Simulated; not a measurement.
Method: DFT r2SCAN, scalar-relativistic, plane waves, PAW.

Structure of ScPt:

```yaml
crystal:
  lattice:
    - [3.28439, 0.00000, 0.00000]
    - [0.00000, 3.28439, 0.00000]
    - [0.00000, 0.00000, 3.28439]
  atoms:
    - { symbol: Sc, position: [0.50000, 0.50000, 0.50000] }
    - { symbol: Pt, position: [0.00000, 0.00000, 0.00000] }
```

Cutoff 500 eV; k points 14×14×14 on the computed 2-atom cell (Γ-centred); Gaussian smearing, width 0.10 eV; no spin polarisation.

Levels along Γ–X–M–Γ–R–X | R–M, in eV from the Fermi level, sorted by energy at each point. Points in fractions of the primitive reciprocal vectors: Γ (0.000 0.000 0.000), X (0.000 0.500 0.000), M (0.500 0.500 0.000), R (0.500 0.500 0.500).
```tsv
point	k (1/Å, with 2π)	band 12	band 13	band 14	band 15	band 16	band 17	band 18
Γ	0.000	-2.96	-2.96	-2.96	1.68	1.68	3.60	3.60
-	0.137	-2.98	-2.98	-2.94	1.60	1.69	3.40	3.40
-	0.273	-3.04	-3.04	-2.89	1.40	1.71	2.93	2.93
-	0.410	-3.13	-3.13	-2.81	1.11	1.60	2.42	2.42
-	0.547	-3.23	-3.23	-2.73	0.77	1.17	1.96	1.96
-	0.683	-3.32	-3.32	-2.65	0.36	0.44	1.61	1.61
-	0.820	-3.37	-3.37	-2.59	-0.52	0.21	1.39	1.39
X	0.957	-3.39	-3.36	-2.56	-0.95	0.12	1.32	1.32
-	1.093	-3.43	-2.89	-2.67	-0.98	0.24	1.37	1.47
-	1.230	-3.52	-2.94	-2.37	-1.03	0.56	1.48	1.84
-	1.367	-3.66	-3.27	-1.78	-1.09	1.00	1.57	2.34
-	1.503	-3.57	-3.46	-1.14	-1.13	1.47	1.52	2.84
-	1.640	-3.82	-2.71	-1.13	-0.51	1.23	1.87	3.26
-	1.776	-3.97	-1.96	-1.03	0.01	0.67	2.10	3.54
M	1.913	-4.03	-1.65	-0.81	0.23	0.23	2.17	3.64
-	2.106	-3.92	-2.11	-1.50	0.41	0.61	2.05	3.40
-	2.300	-3.61	-2.94	-2.65	0.55	1.15	1.75	2.82
-	2.493	-3.63	-3.43	-3.22	0.77	1.46	1.48	2.27
-	2.686	-3.42	-3.39	-2.93	1.19	1.50	1.59	2.10
-	2.879	-3.17	-3.17	-2.85	1.39	1.64	2.28	2.47
-	3.072	-3.01	-3.00	-2.91	1.58	1.67	3.18	3.19
Γ	3.266	-2.96	-2.96	-2.96	1.68	1.68	3.60	3.60
-	3.502	-3.04	-3.04	-2.90	1.61	1.61	2.83	3.38
-	3.739	-3.28	-3.28	-2.97	1.52	1.52	1.86	2.89
-	3.976	-3.63	-3.63	-3.51	1.48	1.48	2.06	2.44
-	4.213	-4.06	-3.63	-3.63	1.04	1.04	2.59	2.59
-	4.449	-3.23	-2.99	-2.99	0.25	0.25	3.16	3.16
-	4.686	-2.29	-2.29	-2.02	-0.63	-0.63	3.68	3.68
R	4.923	-1.59	-1.59	-1.41	-1.41	-1.41	3.15	3.87
-	5.116	-2.31	-2.19	-1.31	-1.26	-0.67	3.68	3.76
-	5.309	-3.15	-3.01	-1.19	-1.12	0.10	3.18	3.62
-	5.502	-3.94	-3.59	-1.15	-1.09	0.70	2.47	3.42
-	5.696	-4.03	-3.68	-1.39	-1.11	1.08	1.69	3.28
-	5.889	-3.77	-3.22	-1.97	-1.05	0.93	1.26	2.61
-	6.082	-3.51	-2.77	-2.67	-0.99	0.35	1.31	1.70
X	6.275	-3.39	-3.36	-2.56	-0.95	0.12	1.32	1.32
R	6.275	-1.59	-1.59	-1.41	-1.41	-1.41	3.15	3.87
-	6.412	-2.28	-1.59	-1.36	-1.36	-0.99	3.47	3.75
-	6.548	-3.17	-1.60	-1.19	-1.19	-0.77	3.44	3.86
-	6.685	-4.03	-1.61	-0.93	-0.93	-0.72	3.05	3.84
-	6.822	-4.24	-1.63	-0.73	-0.59	-0.59	2.69	3.82
-	6.958	-4.13	-1.64	-0.77	-0.22	-0.22	2.40	3.81
-	7.095	-4.05	-1.65	-0.80	0.10	0.10	2.23	3.80
M	7.232	-4.03	-1.65	-0.81	0.23	0.23	2.17	3.64
```

Spin-orbit coupling is left out, which matters for the bands of heavy elements.

Cost: 1 run of about 0.44 core-minutes, on Arm Neoverse V2 (shared hosts).